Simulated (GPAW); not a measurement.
The system is BaS.

```
Ba S
1.0
     0.00000    3.19375    3.19375
     3.19375    0.00000    3.19375
     3.19375    3.19375    0.00000
Ba S
1 1
Cartesian
  0.0000 0.0000 0.0000
  3.1938 3.1938 3.1938
```

| Item | Value |
| --- | --- |
| Program | GPAW 26.7.0 |
| Task | relaxation of cell and atoms |
| Functional | RPBE |
| Dispersion | D3(BJ) |
| Potentials or basis | the program's PAW data sets (release 1.2.1) made for this functional |
| Cutoff | 600 eV |
| Basis | pw |
| k mesh | 7 × 7 × 7 |
| Occupations | fermi-dirac, width 0.05 eV |
| Spin | no spin polarisation |

At the start: pressure -10.4 GPa; volume 32.58 Å³/atom.

**Question.** Where does the relaxation end?

**Answer.** Over 5 steps the energy falls by 250.2 meV/atom and the volume is 26.30 Å³/atom (-19.3 %); space group Fm-3m (No. 225, to 0.05 Å).

The path:
| step | energy change (eV) | largest force (eV/Å) | pressure (GPa) | volume (Å³) |
| --- | --- | --- | --- | --- |
| 1 | 0.0000 | 0.0000 | -10.37 | 65.15 |
| 2 | -0.1753 | 0.0000 | -9.13 | 62.27 |
| 3 | -0.4318 | 0.0000 | 6.55 | 48.99 |
| 4 | -0.4970 | 0.0000 | -1.29 | 53.42 |
| 5 | -0.5004 | 0.0000 | -0.12 | 52.61 |

Final structure:
```
CELL_PARAMETERS angstrom
0.00000 2.97397 2.97397
2.97397 0.00000 2.97397
2.97397 2.97397 0.00000
ATOMIC_POSITIONS crystal
Ba 0.00000 0.00000 0.00000
S 0.50000 0.50000 0.50000
```

Caveat: the real-space grid changes only in steps as the cell moves; the volume moved by over 15 % at a fixed basis, so the end points are rough; the volume moved by -19 % from the deposited cell, more than functionals usually miss.

Run time: the RPBE+D3(BJ) cell relaxation behind this (2 atoms in its input) took 65 s of wall time on one thread of Arm Neoverse V1. The host was shared with other jobs, which can slow a run.
